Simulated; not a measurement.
A run of the program is set up as follows.

Contents of input.yaml:

```yaml
crystal:
  lattice:
    - [3.435, 0.0, 0.0]
    - [0.0, 3.435, 0.0]
    - [0.0, 0.0, 3.435]
  atoms:
    - { symbol: Gd, position: [0.0, 0.0, 0.0], spin: -3.12 }
    - { symbol: Rh, position: [0.5, 0.5, 0.5], spin: 0.7 }
hamiltonian:
  xc: pbe
  pseudopotentials: { kind: paw }
magnetization:
  spin_polarized: true
kpoints:
  mp_grid: { grid: [8, 8, 8] }
scf:
  occupations: { method: fermi_dirac, width: 0.05 }
output:
  forces: true
  stress: true
  eigenvalues: true
  write_density: true
  write_potential: true
  elf: true
  volumetric_format: npy
```

Potentials or basis: built-in PAW.

Run with:

```bash
$ dft run input.yaml --threads 2 --pin off --max-ram 5632MiB --backend cpu --events-out ev --progress --plain --runs-dir out
```

Estimate the band gap on the k mesh.

none (metal or under the smearing width).

What does it give for the pressure?

2.7 GPa.

Caveat: spin-orbit coupling is left out, which moves the levels of the heavy elements; without U or exact exchange the f levels are misplaced, which can shift volumes. The state reached can hang on the start; a lower one may exist.

The PBE single point behind this (2 atoms in its input) took 4.2 s (wall time) on 2 threads of Arm Neoverse V2, with a peak memory of 0.34 GiB. The host was shared, and the program was a development build.
